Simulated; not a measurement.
**PbSeO4: a single-point run**

Aim: the field gradients at the nuclei of PbSeO4, from a sound single-point run.

Method: DFT, PBE, plane-wave PAW, default files, scalar-relativistic.

**1. The system as given**

Symmetry: P2_1/c, No. 14, monoclinic system. Conventional cell: a = 6.954 Å, b = 7.407 Å, c = 8.770 Å, α = 90.00°, β = 127.41°, γ = 90.00°. Around Pb (site symmetry 1) lie 8 O at 2.56 to 2.81 Å. Around Se (site symmetry 1) lie 4 O at 1.63 to 1.66 Å. O (site symmetry 1) has 1 Se at 1.63 Å as nearest neighbours. Around O (site symmetry 1) lie 1 Se at 1.64 Å. Around O (site symmetry 1) lie 1 Se at 1.66 Å.

As a file:

```
CELL_PARAMETERS angstrom
6.95400 0.00000 0.00000
0.00000 7.40700 0.00000
-5.32767 0.00000 6.96669
ATOMIC_POSITIONS crystal
Pb 0.18593 0.14932 0.78402
Pb 0.81407 0.64932 0.71598
Pb 0.81407 0.85068 0.21598
Pb 0.18593 0.35068 0.28402
Se 0.68600 0.16362 0.80405
Se 0.31400 0.66362 0.69595
Se 0.31400 0.83638 0.19595
Se 0.68600 0.33638 0.30405
O 0.80930 0.00570 0.76030
O 0.19070 0.50570 0.73970
O 0.19070 0.99430 0.23970
O 0.80930 0.49430 0.26030
O 0.86620 0.33960 0.88040
O 0.13380 0.83960 0.61960
O 0.13380 0.66040 0.11960
O 0.86620 0.16040 0.38040
O 0.65990 0.11020 0.97480
O 0.34010 0.61020 0.52520
O 0.34010 0.88980 0.02520
O 0.65990 0.38980 0.47480
O 0.40750 0.20830 0.61940
O 0.59250 0.70830 0.88060
O 0.59250 0.79170 0.38060
O 0.40750 0.29170 0.11940
```

**2. Input and run**

input.yaml reads:

```yaml
crystal:
  lattice:
    - [6.954, 0.0, 0.0]
    - [0.0, 7.407, 0.0]
    - [-5.3276724833, 0.0, 6.966690377]
  atoms:
    - { symbol: Pb, position: [0.18593, 0.14932, 0.78402] }
    - { symbol: Pb, position: [0.81407, 0.64932, 0.71598] }
    - { symbol: Pb, position: [0.81407, 0.85068, 0.21598] }
    - { symbol: Pb, position: [0.18593, 0.35068, 0.28402] }
    - { symbol: Se, position: [0.686, 0.16362, 0.80405] }
    - { symbol: Se, position: [0.314, 0.66362, 0.69595] }
    - { symbol: Se, position: [0.314, 0.83638, 0.19595] }
    - { symbol: Se, position: [0.686, 0.33638, 0.30405] }
    - { symbol: O, position: [0.8093, 0.0057, 0.7603] }
    - { symbol: O, position: [0.1907, 0.5057, 0.7397] }
    - { symbol: O, position: [0.1907, 0.9943, 0.2397] }
    - { symbol: O, position: [0.8093, 0.4943, 0.2603] }
    - { symbol: O, position: [0.8662, 0.3396, 0.8804] }
    - { symbol: O, position: [0.1338, 0.8396, 0.6196] }
    - { symbol: O, position: [0.1338, 0.6604, 0.1196] }
    - { symbol: O, position: [0.8662, 0.1604, 0.3804] }
    - { symbol: O, position: [0.6599, 0.1102, 0.9748] }
    - { symbol: O, position: [0.3401, 0.6102, 0.5252] }
    - { symbol: O, position: [0.3401, 0.8898, 0.0252] }
    - { symbol: O, position: [0.6599, 0.3898, 0.4748] }
    - { symbol: O, position: [0.4075, 0.2083, 0.6194] }
    - { symbol: O, position: [0.5925, 0.7083, 0.8806] }
    - { symbol: O, position: [0.5925, 0.7917, 0.3806] }
    - { symbol: O, position: [0.4075, 0.2917, 0.1194] }
kpoints:
  mp_grid: { grid: [1, 1, 1] }
scf:
  occupations: { method: fermi_dirac, width: 0.02 }
  max_iter: 100
hamiltonian:
  xc: pbe
  pseudopotentials: { kind: paw }
output:
  forces: true
  stress: true
  populations: true
  efg: { quadrupole_moments_barn: { O: -0.02558 }, contact_densities: true }
```

Launch:

```bash
$ dft run input.yaml --threads 4 --pin off --max-ram 8192MiB --backend cpu --events-out ev --progress --plain --runs-dir out
```

What happens when this is run?

The program finished normally, with warnings (gradients without spin orbit). Convergence says nothing about whether the input makes sense.

Look at the input: kpoints.mp_grid.grid is [1, 1, 1]. Band dispersion is ignored when only one k-point is used.

To check: set kpoints.mp_grid.grid to [5, 4, 4].

Timing: of two timed runs behind this (inputs of 24 atoms), the shorter needed 3.1 s of wall time and the longer 35 s, on 4 threads of Arm Neoverse V2. The hosts were shared, so the times are rough. The program was a development build.
